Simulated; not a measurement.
## FeNi

```yaml
crystal:
  lattice:
    - [2.51218, 0.00000, 0.00000]
    - [0.00000, 2.51218, 0.00000]
    - [0.00000, 0.00000, 3.53076]
  atoms:
    - { symbol: Fe, position: [0.00000, 0.00000, 0.00000] }
    - { symbol: Ni, position: [0.50000, 0.50000, 0.50000] }
```

Atoms are numbered in the order listed.


Other magnetic orders may lie lower; this is the state that the run reached.

Methods: DFT, LDA, all-electron LAPW, scalar-relativistic; DFT, LDA, PAW with the program's default frozen-core files, scalar-relativistic; DFT, LDA, all-electron PAW with datasets made for the crystal, scalar-relativistic.

For LAPW: a Γ-centred 13×13×9 k mesh, Fermi–Dirac smearing of 0.03 eV, basis error target 0.25 meV/atom, spin-polarised from start moments Fe1 3, Ni2 1.5 μB. PAW takes a cutoff of 420 eV at this cell (files made with PBE, cores remade for this functional). The crystal-made all-electron datasets (AE datasets) take a cutoff of 320 eV at this cell. The runs share mesh, smearing and spin set-up. Values come from LAPW unless marked.

* Density of states at the Fermi level (0.2 eV bin): 1.34 states/eV per cell
* Pressure at this cell: -15.00 GPa
* Band gap: none: bands cross the Fermi level, a metal
* Moments in the spheres: Fe1 2.56, Ni2 0.65 μB
* Bader charges (from the PAW run): Fe1 +0.23, Ni2 -0.23 e
* Löwdin charges (with 0.44 e of the cell spilling out of the atomic basis, so their sizes and signs hang on that basis): Fe1 0.21, Ni2 0.22 e
* Stress xx, yy, zz (compression positive): -15.80, -15.80, -13.39 GPa
* Volume per atom: 75.2 bohr³

(1) Predict this quantity. Moment of the cell.

(2) Contact hyperfine fields (crystal-made datasets): what does the calculation give?

Results:

(1) 3.16 μB.

(2) Fe1 -24.2, Ni2 -24.5 T, core polarisation included, positive along the moment of the spin-up electrons.

Cost: 3 timed runs behind this (inputs of 2 atoms) took 52 s to 3.1 min of wall time each, on one thread (processor not recorded). The program was a development build.
